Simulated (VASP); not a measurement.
Set up this calculation in VASP 6.6.1, as the native input.

| Property | Result |
| --- | --- |
| Task | relaxation of cell and atoms |
| Functional | PBE |
| Potentials or basis | VASP PAW PBE potentials, release 64 (In_d, Ge_d, O) |
| Cutoff | 520 eV |
| k mesh | 5 × 5 × 6 |
| Occupations | gaussian, width 0.1 eV |
| Spin | no spin polarisation |
| Further INCAR settings | ALGO = Normal; EDIFF = 1e-07; IBRION = 2; POTIM = 0.3; EDIFFG = -0.005; NSW = 60; ISIF = 3 |

The structure of In2Ge2O7 lies in POSCAR:

```
In2Ge2O7                                
1.0
    3.3794440544     -4.4851484454     -0.0118634384
    3.3794440544      4.4851484454     -0.0118634384
   -1.0642859170      0.0000000000      4.8943845304
  In              Ge              O             
     2     2     7
Direct
     0.3078232089930767    0.6921767910069235    0.5000000000000000
     0.6921767910069235    0.3078232089930767    0.5000000000000000
     0.2336889305626516    0.2336889305626516    0.9054078884673730
     0.7663110694373485    0.7663110694373485    0.0945921115326271
     0.0000000000000000    0.0000000000000000    0.0000000000000000
     0.4100716445898154    0.4100716445898154    0.2257872753333808
     0.5899283554101846    0.5899283554101846    0.7742127246666192
     0.4047602313123882    0.0740586953364042    0.7107434482317827
     0.9259413046635956    0.5952397686876117    0.2892565517682172
     0.5952397686876117    0.9259413046635956    0.2892565517682172
     0.0740586953364042    0.4047602313123882    0.7107434482317827
```

The input as run:

INCAR

```
ALGO = Normal
EDIFF = 1E-7
EDIFFG = -0.005
ENCUT = 520
GGA = PE
IBRION = 2
ISIF = 3
ISMEAR = 0
KPAR = 4
LASPH = True
LCHARG = False
LREAL = False
LWAVE = False
NELM = 120
NSW = 60
POTIM = 0.3
PREC = Accurate
SIGMA = 0.1
```

KPOINTS

```
k-points
0
Gamma
  5 5 6
```

Potentials or basis: VASP PAW PBE potentials, release 64 (In_d, Ge_d, O).

Command:

```sh
$ cat potpaw_PBE.64/In_d/POTCAR potpaw_PBE.64/Ge_d/POTCAR potpaw_PBE.64/O/POTCAR > POTCAR
$ mpirun -np 4 vasp_std > vasp.out
```

Results of the run:

```json
{
 "Relaxed volume": "13.49 Å³/atom",
 "Relaxed cell": "a = 5.618 Å, b = 5.618 Å, c = 5.009 Å, α = 97.50°, β = 97.50°, γ = 105.97°",
 "Space group after relaxing (to 0.05 Å)": "C2/m (No. 12)",
 "Energy gained by relaxing": "0.0 meV/atom",
 "Ionic steps": "9",
 "Pressure after relaxing": "0.0 GPa",
 "Band gap on the k mesh": "1.76 eV, direct"
}
```

Caveat: spin-orbit coupling is left out, which moves the levels of the heavy elements.

Wall time 5.1 min on 4 MPI ranks on Intel(R) Xeon(R) 6975P-C (Granite Rapids), with other jobs on the host, peak memory 0.48 GiB a rank.
